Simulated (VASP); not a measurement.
Runs of VASP 6.6.1 on PdAu3. Symmetry: Pm-3m, No. 221, cubic system. The conventional cell has a = 4.071 Å, b = 4.071 Å, c = 4.071 Å, α = 90.00°, β = 90.00°, γ = 90.00°. Around Pd (site symmetry m-3m) lie 12 Au at 2.88 Å. Around Au (site symmetry 4/mmm) lie 4 Pd at 2.88 Å and 8 Au at 2.88 Å. The cell comes from a database or a generator and needn't be the stable form of this composition.

| k mesh | mesh quality | gap on the mesh (eV) | pressure (GPa) |
| --- | --- | --- | --- |
| 2 × 2 × 2 | coarse | none | 1.0 |
| 3 × 3 × 3 | coarse | none | 4.3 |
| 4 × 4 × 4 | coarse | none | (a) |
| 6 × 6 × 6 | not flagged | none | 3.1 |

Alike in all rows: task single point; level PBE; potentials or basis VASP PAW PBE potentials, release 64 (Pd, Au); no spin polarisation; cell as given; cutoff (eV) 520; smearing methfessel-paxton 0.15 eV.

Problem. Fill in the values left out.

Solution. (a) 2.0.

Caveats: some runs use coarse meshes.

A k mesh can miss the band edges, and the runs leave out spin-orbit coupling on Au, Pd.

A gap of «none» marks a metal or a gap under the smearing width.

Timing: 4 timed runs behind this (PBE single point; inputs of 4 atoms) took 12 to 36 s of wall time each, on one MPI rank of Intel Xeon Platinum 8375C (Ice Lake). Launch command: `mpirun -np 1 vasp_std > vasp.out`. The hosts were shared with other jobs, which can slow a run.
